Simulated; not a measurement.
Working through a reaction energy of KCaF3 from KF and CaF2

With the Python package of the program (0.2.0).

The cells in order, each with its output:

**Cell 1**
```python
from collections import Counter
import warnings

import dft as az
import numpy as np
from pymatgen.analysis.reaction_calculator import ComputedReaction
from pymatgen.entries.computed_entries import ComputedEntry
```

**Cell 2**
```python
PHASES = {
    "KCaF3 Pm-3m": (
        [(4.481726, 0.0, 0.0), (0.0, 4.481726, 0.0), (0.0, 0.0, 4.481726)],
        [
            ("K", (0.5, 0.5, 0.5)),
            ("Ca", (0.0, 0.0, 0.0)),
            ("F", (0.0, 0.5, 0.0)),
            ("F", (0.0, 0.0, 0.5)),
            ("F", (0.5, 0.0, 0.0)),
        ],
    ),
    "KF Fm-3m": (
        [(0.0, 2.67185, 2.67185), (2.67185, 0.0, 2.67185), (2.67185, 2.67185, 0.0)],
        [
            ("K", (0.0, 0.0, 0.0)),
            ("F", (0.5, 0.5, 0.5)),
        ],
    ),
    "CaF2 Fm-3m": (
        [(0.0, 2.731, 2.731), (2.731, 0.0, 2.731), (2.731, 2.731, 0.0)],
        [
            ("Ca", (0.0, 0.0, 0.0)),
            ("F", (0.25, 0.25, 0.25)),
            ("F", (0.75, 0.75, 0.75)),
        ],
    ),
}
```

**Cell 3**
```python
def build(vectors, sites):
    crystal = az.Crystal(lattice=az.Lattice.of(vectors))
    for symbol, position in sites:
        crystal = crystal.atom(symbol, position)
    return crystal
```

**Cell 4**
```python
def solve(name, crystal):
    calc = (
        crystal.calculation()
        .functional("pbesol")
        .basis(520)
        .kpoints(spacing=0.3)
        .occupations("fermi_dirac", width=0.01)
        .stress()
    )
    return calc.run()
```

**Cell 5**
```python
def counts(outcome):
    return Counter(site.symbol for site in outcome.lattice.sites)
```

**Cell 6**
```python
def volume_per_atom(outcome):
    return abs(np.linalg.det(outcome.lattice.cell_ang)) / len(outcome.lattice.sites)
```

**Cell 7**
```python
warnings.simplefilter("ignore", az.DeckWarning)
```

**Cell 8**
```python
phases = {name: build(*cell) for name, cell in PHASES.items()}
```

**Cell 9**
```python
done = {}
for name, crystal in phases.items():
    done[name] = solve(name, crystal)
    print(f"{name}: {done[name].report['energy_sigma0_ev']:.4f} eV, {len(done[name].lattice.sites)} atoms")
```
Output:
```text
KCaF3 Pm-3m: -5719.8489 eV, 5 atoms
KF Fm-3m: -2319.1092 eV, 2 atoms
CaF2 Fm-3m: -3400.8919 eV, 3 atoms
```

**Cell 10**
```python
entry = {name: ComputedEntry(dict(counts(o)), o.report["energy_sigma0_ev"]) for name, o in done.items()}
reaction = ComputedReaction([entry["KF Fm-3m"], entry["CaF2 Fm-3m"]], [entry["KCaF3 Pm-3m"]])
reaction.normalize_to(entry["KCaF3 Pm-3m"].composition.reduced_composition)
print(reaction)
print("energy per formula unit of the product:", round(reaction.calculated_reaction_energy, 4), "eV")
for name, o in done.items():
    print(f"  {name:18s} {volume_per_atom(o):7.3f} A^3/atom")
```
Output:
```text
KF + CaF2 -> KCaF3
energy per formula unit of the product: 0.1521 eV
  KCaF3 Pm-3m         18.004 A^3/atom
  KF Fm-3m            19.074 A^3/atom
  CaF2 Fm-3m          13.579 A^3/atom
```

What to keep in mind:
- Total energies depend on the potentials; only differences at equal settings carry meaning.
- The cells come from databases of deposited and of computed structures, and not all need be stable phases.
- The reactants and the product are the structures named, not necessarily the lowest of each compound, so sign and change of volume hang on that choice. A semilocal functional's error on such energies is often 0.05 to 0.1 eV an atom, and 0.1 to 0.3 eV against gases such as O2 or F2.
- Run time: 6.4 s on 1 thread of Arm Neoverse V1, with other jobs on the host, peak memory 0.52 GiB.
